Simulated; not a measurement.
# YF3: the cost of one run

Program: an electronic-structure code. Level of theory: DFT, PBE, plane-wave PAW, default files, scalar-relativistic, as far as a step names no other. These are calculated values, not measurements.

### Step 1. Starting point

It takes space group Pnma (No. 62, orthorhombic). The conventional cell has a = 6.388 Å, b = 6.856 Å, c = 4.355 Å, α = 90.00°, β = 90.00°, γ = 90.00°. Y (site symmetry m) is surrounded by 9 F at 2.29 to 2.48 Å. F (site symmetry 1) has 3 Y at 2.29 to 2.30 Å as nearest neighbours. F (site symmetry m) has 3 Y at 2.30 to 2.48 Å as nearest neighbours.

As a file:

```
Y F
1.0
     6.38818    0.00000    0.00000
     0.00000    6.85620    0.00000
     0.00000    0.00000    4.35540
Y F
4 12
Direct
  0.63083 0.75000 0.93670
  0.86917 0.25000 0.43670
  0.13083 0.75000 0.56330
  0.36917 0.25000 0.06330
  0.16554 0.43706 0.38136
  0.33446 0.56294 0.88136
  0.66554 0.06294 0.11864
  0.83446 0.93706 0.61864
  0.52183 0.25000 0.58598
  0.97817 0.75000 0.08598
  0.02183 0.25000 0.91402
  0.47817 0.75000 0.41402
  0.16554 0.06294 0.38136
  0.33446 0.93706 0.88136
  0.66554 0.43706 0.11864
  0.83446 0.56294 0.61864
```

The earlier run gave: gap on the mesh 7.95 eV, largest force 0.028 eV/Å, pressure 4.3 GPa.

Site by site (atoms counted from 1):

```tsv
site	atoms	first shell	V_zz (10²¹ V/m²)	η	C_Q (MHz)
Y	1, 2, 3, 4	9 F at 2.29–2.48 Å	6.56	0.45	–
F5	5, 6, 7, 8, …	3 Y at 2.29–2.30 Å	-5.25	0.49	–
F9	9, 10, 11, 12	3 Y at 2.30–2.48 Å	-5.62	0.39	–
```

C_Q = eQV_zz/h, which is 24.18 MHz for Q = 1 b and V_zz = 10²¹ V/m²; η = (V_xx − V_yy)/V_zz. Nuclear quadrupole moments: year-2017 set (Pyykkö). A dash under C_Q marks elements without a common quadrupolar isotope.

### Step 2. A check on settings: scf.occupations.method = cold, scf.occupations.width = 0.005, crystal.symmetry = detect: false

input.yaml reads:

```yaml
crystal:
  lattice:
    - [6.38818413, 0.0, 0.0]
    - [0.0, 6.85619609, 0.0]
    - [0.0, 0.0, 4.35539975]
  atoms:
    - { symbol: "Y", position: [0.63082763, 0.75, 0.93669724] }
    - { symbol: "Y", position: [0.86917237, 0.25, 0.43669724] }
    - { symbol: "Y", position: [0.13082763, 0.75, 0.56330276] }
    - { symbol: "Y", position: [0.36917237, 0.25, 0.06330276] }
    - { symbol: F, position: [0.16554485, 0.43706078, 0.38135667] }
    - { symbol: F, position: [0.33445515, 0.56293922, 0.88135667] }
    - { symbol: F, position: [0.66554485, 0.06293922, 0.11864333] }
    - { symbol: F, position: [0.83445515, 0.93706078, 0.61864333] }
    - { symbol: F, position: [0.52183381, 0.25, 0.58597858] }
    - { symbol: F, position: [0.97816619, 0.75, 0.08597858] }
    - { symbol: F, position: [0.02183381, 0.25, 0.91402142] }
    - { symbol: F, position: [0.47816619, 0.75, 0.41402142] }
    - { symbol: F, position: [0.16554485, 0.06293922, 0.38135667] }
    - { symbol: F, position: [0.33445515, 0.93706078, 0.88135667] }
    - { symbol: F, position: [0.66554485, 0.43706078, 0.11864333] }
    - { symbol: F, position: [0.83445515, 0.56293922, 0.61864333] }
  symmetry: { detect: false }
kpoints:
  mp_grid: { grid: [3, 3, 5] }
scf:
  occupations: { method: cold, width: 0.005 }
hamiltonian:
  xc: pbe
  pseudopotentials: { kind: paw }
output:
  forces: true
  stress: true
  populations: true
  efg: { contact_densities: true }
```

Started as:

```sh
dft run input.yaml --threads 1 --pin off --max-ram 3072MiB --backend cpu --events-out ev --progress --plain --runs-dir out
```

What time and memory should one allow on 1 thread of Intel Xeon 6975P-C (Granite Rapids), shared host?

About 21 s, with a peak of 0.57 GiB.
